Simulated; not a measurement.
## Convergence of MgPd$_{3}$ with the k-point mesh

These are results of DFT PBE, scalar-relativistic, plane waves, PAW, not measurements.

```
Mg Pd
1.0
    -1.98812    1.98812    3.86814
     1.98812   -1.98812    3.86814
     1.98812    1.98812   -3.86814
Mg Pd
1 3
Direct
  0.00000 0.00000 0.00000
  0.50000 0.50000 0.00000
  0.75000 0.25000 0.50000
  0.25000 0.75000 0.50000
```

```json
{
 "plane-wave cutoff": "420 eV",
 "occupation rule": "Gaussian smearing, 0.1 eV",
 "spin treatment": "unpolarised"
}
```

The atoms are held and the k-point mesh is swept. Energies are extrapolated to zero smearing and count from the reference run, 18×18×18. The cell isn't necessarily relaxed at this level. The meshes are Γ-centred. Pressure is positive in compression.

| mesh | ΔE (meV/atom) | P (GPa) | irreducible points |
| --- | --- | --- | --- |
| 1×1×1 | -292 | 6.17 | 1 |
| 2×2×2 | 139 | 6.49 | 4 |
| 4×4×4 | 7.91 | 3.74 | 13 |
| 6×6×6 | 2.28 | 3.60 | 30 |
| 8×8×8 | 0.70 | 3.63 | 59 |
| 10×10×10 | -0.19 | 3.56 | 102 |
| 12×12×12 | 0.10 | 3.58 | 163 |
| 14×14×14 | -0.02 | 3.56 | 244 |
| 16×16×16 | 0.01 | 3.57 | 349 |
| 18×18×18 | 0.00 | 3.57 | 480 |

5 further runs of this set didn't finish or converge.

Timing: 10 timed runs behind this (PBE single point; inputs of 4 atoms) needed 0.44 to 27 s of wall time each (median 4.6 s), on 2 threads (processor not recorded). The program was a development build.
